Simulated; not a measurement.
**How far is PAW off for Hf₂Cu?**

```
Hf Cu
1.0
    -1.58475    1.58475    5.56665
     1.58475   -1.58475    5.56665
     1.58475    1.58475   -5.56665
Hf Cu
2 1
Direct
  0.34000 0.34000 0.00000
  0.66000 0.66000 0.00000
  0.00000 0.00000 0.00000
```

Atoms are numbered in the order listed.

The cell is COD entry 1524980, as deposited and not checked against the literature; nothing was relaxed.

Spin polarisation is left out, and whether a magnetic state lies lower isn't shown here.

Spin–orbit coupling is left out, though it moves levels of the heavy atoms by tenths of an eV or more.

Levels of theory: DFT, PBE, PAW with the program's default frozen-core files, scalar-relativistic; DFT, PBE, all-electron PAW with datasets made for the crystal, scalar-relativistic; DFT, PBE, all-electron LAPW, scalar-relativistic.

For PAW: a Γ-centred 16×16×16 k mesh, Fermi–Dirac smearing of 0.03 eV, cutoff 420 eV, no spin polarisation. The crystal-made all-electron datasets (AE datasets) take a cutoff of 400 eV at this cell. LAPW targets a basis error of 1 meV/atom. The runs share mesh, smearing and spin set-up. Plane-wave (PAW) pressures include the program's estimate of the Pulay term.

Stress and pressure are positive in compression.

Levels count from the Fermi level.

```tsv
quantity	PAW	AE datasets	LAPW
pressure (GPa)	2.20	2.22	2.22
stress xx (GPa)	2.01	2.02	2.02
stress zz (GPa)	2.59	2.60	2.60
force on Hf1, z (eV/Å)	0.709	0.711	0.711
highest filled level at Γ (eV)	-1.062	-1.063	-1.063
lowest empty level at Γ (eV)	0.755	0.756	0.756
highest filled level at P (eV)	-1.867	-1.867	-1.867
lowest empty level at P (eV)	0.404	0.404	0.404
highest filled level at N (eV)	-0.706	-0.707	-0.707
lowest empty level at N (eV)	0.292	0.292	0.292
```

PAW's pressure differs from the LAPW value by -0.02 GPa.

Cost: 3 timed runs behind this (inputs of 3 atoms) needed 1.7 to 6.7 min of wall time each, on one thread of Arm Neoverse V2. Launch command: `dft run input.yaml --threads 1 --pin off --max-ram 4096MiB --backend cpu --events-out ev --progress --plain --runs-dir out`. The hosts were shared, so the times are rough. The program was a development build.
